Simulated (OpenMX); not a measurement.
MnPd:

```
Pd Mn
1.0
     2.87700    0.00000    0.00000
     0.00000    2.87700    0.00000
     0.00000    0.00000    3.58500
Pd Mn
1 1
Direct
  0.50000 0.50000 0.50000
  0.00000 0.00000 0.00000
```

Alike in all runs: program OpenMX 3.8.5; functional PBE; potentials or basis OpenMX 2013 PBE set, Pd7.0-s3p2d2, Mn6.0-s3p2d2, grid cutoff 400 Ry; k mesh 7 × 7 × 7; occupations fermi-dirac, width 0.05 eV.

The same cell was started in several ways:

```csv
start,free energy over the lowest (meV/atom),net moment (μB),site or absolute moments (μB),gap
"collinear spin, ferromagnetic start of up to 5.5 μB",0.0,4.43,Pd +0.18; Mn +4.25,none (metal or under the smearing width)
"collinear spin, zero start",725.8,0.00,-,none (metal or under the smearing width)
"collinear spin, ferromagnetic start of up to 4 μB",0.0,4.43,Pd +0.18; Mn +4.25,none (metal or under the smearing width)
```

The spin-polarised runs without a constraint all converged, yet they end up to 726 meV/atom apart: a converged run can sit in a state that isn't the lowest. A still lower state may exist.

Caveats: the basis of atomic orbitals isn't converged, which shifts pressures, moduli and gaps.

Time and hardware: 3 timed runs behind this (PBE single point; inputs of 2 atoms) took 3.9 to 4.2 min of wall time each, on one thread of Intel Xeon Platinum 8488C (Sapphire Rapids). Launch command: `openmx MnPd.dat -nt 1 > MnPd.std`. The hosts were shared with other jobs, which can slow a run.
